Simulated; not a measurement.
**B on a Ti site in BaTiO3**

Computed with a plane-wave PAW code (scalar-relativistic, PAW set soft_2): PBEsol, collinear spin, 420 eV cutoff, k-mesh 2×2×2 shifted by half a step.

The relaxed host crystal (Kohn–Sham gap 2.14 eV):

```
Ba Ti O
1.0
     3.94992    0.00000    0.00000
     0.00000    2.82845    2.83866
     0.00000   -2.82845    2.83866
Ba Ti O
1 1 3
Cartesian
  0.0000 0.0000 0.0206
  1.9750 0.0000 2.9322
  1.9750 1.3892 4.1779
  1.9750 -1.3892 4.1779
  0.0000 0.0000 2.7705
```

Supercell of 30 atoms, rows of the matrix [[1,-1,-1],[-1,-1,-1],[0,1,-2]] times the cell vectors; B on a Ti site at (0.500, 0.516, 0.516) in fractions of the cell above. Atoms are relaxed at the host's cell. The cell loses 1 of its 6 Ti, so this is a heavily doped crystal.

Q: How does the lattice relax around the defect, and where do the electrons go?

A: Nearest atoms to the B atom: in the perfect crystal O 1.87 Å, O 1.87 Å, O 1.98 Å, O 1.98 Å, O 2.15 Å, O 2.15 Å; relaxed O 1.31 Å, O 1.31 Å, O 2.23 Å, O 2.23 Å, O 2.95 Å, O 2.97 Å.

The largest move of an atom from its ideal place is 0.8 Å, so the cell rearranged and didn't merely relax.

| charge | moment of the cell (μB) | moment on B (μB) | gap of the cell on the mesh (eV) | carriers |
| --- | --- | --- | --- | --- |
| 0 | 0.62 | 0.00 | 0.00 | in a band of the host or near its edge |

On this mesh the host's own supercell has a gap of 2.32 eV.

At charge 0 a carrier lies in a band of the host or at its edge (levels aligned by the semicore states), so it isn't shown to be bound to the defect (semilocal functionals spread carriers too far and can miss a bound one), and no level is taken from that state.

No formation energy is given, since the neutral cell holds a carrier in a band.

Caveats: semilocal functionals make gaps too small, which shifts levels too; small supercell, so energies and levels can be off by tenths of an eV; the atoms kept the symmetry of the start, so a distorted state could lie lower.

Cost: 5 of the runs behind this took 3.8 s to 3 min of wall time each (median 18 s), on 8 threads of Arm Neoverse V1. Among them: PBEsol single point (30 atoms), 3.8 s; PBEsol cell relaxation (5 atoms), 18 s; PBEsol phonon run, 36 s; PBEsol relaxation (30 atoms), 3 min. Launch command: `dft run input.yaml --threads 8 --pin off --max-ram 16384MiB --backend cpu --events-out ev --progress --plain --runs-dir out`. This isn't a like-for-like benchmark. The machines were shared, and the program was a development build.
